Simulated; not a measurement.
**BeCo under pressure: fit and missing row**

BeCo, Pm-3m, a = 2.593 Å. The structure is a COD entry; whether it is the stable form wasn't checked. The program: PBE, PAW, 420 eV, Γ-centred 16×16×16 mesh on 2 atoms, Gaussian smearing 0.10 eV; collinear spin, largest moment 0.4 μB. Cell and atoms are relaxed at each pressure, and no other structure is tried, so the rows at high pressure may lie past a change of phase.

| V (Å³/atom) | P (GPa) |
| --- | --- |
| 6.697 | 90.01 |
| 7.313 | 50.00 |
| 7.871 | 25.00 |
| 8.258 | 12.00 |
| 8.548 | 4.03 |
| 8.673 | 1.01 |
| 8.715 | 0.02 |
| ? | -1.00 |

Q: Take V0 = 8.715 Å³/atom, count pressures from its P0 = 0.02 GPa, fit the third-order Birch–Murnaghan form to the other rows, and predict the missing volume.

A: With the Eulerian strain f = ½[(V0/V)^(2/3) − 1] and y = (P − P0)/[3f(1 + 2f)^(5/2)], the form is the line y = B0 + 1.5 B0 (B0′ − 4) f. Rows (f, y): 0.09598, 201.5; 0.06202, 200.5; 0.03513, 200.0; 0.01828, 199.7; 0.00649, 199.4; 0.00161, 203.3. Means f = 0.03658, y = 200.73; Σ(Δf)² = 0.006641, ΣΔfΔy = 0.009941; the slope is their ratio. y = 200.7 + 1.497 f GPa, so B0 = 200.7 GPa and B0′ = 4 + 2 × (1.497)/(3 × 200.7) = 4.00. P = -1.00 GPa is met at f = -0.00171 (y = 200.70), so V = V0 (1 + 2f)^(−3/2) = 8.760 Å³/atom. The run gave 8.761 Å³/atom, so the fit is 0.001 Å³/atom too low, within the rms miss on the fitted rows (0.002 Å³/atom). Note that the largest moment runs from 0.13 to 0.40 μB along the series.

The largest moment runs from 0.13 to 0.40 μB along the series, so B0 and B0′ hold the change of the moment too.

The mesh isn't the same in all rows (16×16×16, 18×18×18).

Run times: 8 of the runs behind this (inputs of 2 atoms) needed 18 to 42 s of wall time each (median 34 s), on one thread of Arm Neoverse V1 (where recorded). Of these: PBE cell relaxation, 33 s. Launch command of the longest: `dft run input.yaml --threads 1 --pin off --max-ram 1331MiB --backend cpu --events-out ev --progress --plain --runs-dir out`. Some hosts were shared with other jobs. The program was a development build.
